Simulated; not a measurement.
# K$_{4}$BeP$_{2}$ from LDA upwards

The starting cell is an entry of the Crystallography Open Database (1990):

```
CELL_PARAMETERS angstrom
2.79400 1.61312 8.37733
-2.79400 1.61312 8.37733
0.00000 -3.22623 8.37733
ATOMIC_POSITIONS crystal
K 0.37662 0.37662 0.37662
K 0.62338 0.62338 0.62338
K 0.20862 0.20862 0.20862
K 0.79138 0.79138 0.79138
Be 0.00000 0.00000 0.00000
P 0.07885 0.07885 0.07885
P 0.92115 0.92115 0.92115
```

Atoms and cell were relaxed at zero pressure with plane-wave PAW DFT (one set of PAW datasets, made under PBE, for all functionals; 420 eV; 6×6×6 Γ-centred mesh, fermi-dirac occupations of width 0.020 eV; no spin polarisation, no spin-orbit coupling, no dispersion correction), keeping the symmetry (R-3m, No. 166).

Problem. What cells and energies do LDA, PBEsol, PBE give?

Solution. The relaxed conventional cells:

| functional | a (Å) | c (Å) | volume (Å³/atom) | formation energy (eV/atom) |
| --- | --- | --- | --- | --- |
| LDA | 5.398 | 24.610 | 29.57 | -0.408 |
| PBEsol | 5.509 | 24.998 | 31.28 | -0.367 |
| PBE | 5.599 | 25.277 | 32.68 | -0.398 |
| the entry | 5.588 | 25.132 | 32.36 | – |

LDA gives the smallest volume and PBE the largest, 10.5 % more, the usual order, since LDA overbinds and PBE's gradient terms loosen the lattice. Against the entry's volume: LDA -8.6 %, PBEsol -3.3 %, PBE +1.0 %; PBE comes nearest. The formation energies span 0.04 eV an atom, lowest under LDA.

Caveats: each relaxation keeps the start's symmetry, so a distorted cell may lie lower; computed cells are at 0 K with fixed nuclei, while the entry holds thermal expansion, often some tenths of a per cent in volume and more in soft crystals; formation energies are at zero smearing against the elements' usual phases under the same functional, gases as free molecules, uncorrected.

Run times: 4 timed runs behind this (inputs of 7 atoms) took 9.8 to 25 s of wall time each, on 2 threads of AMD EPYC 9R45 (Zen 5). Launch command: `dft run input.yaml --threads 2 --pin off --max-ram 5632MiB --backend cpu --events-out ev --progress --plain --runs-dir out`. The hosts were shared, so the times are rough. The program was a development build.
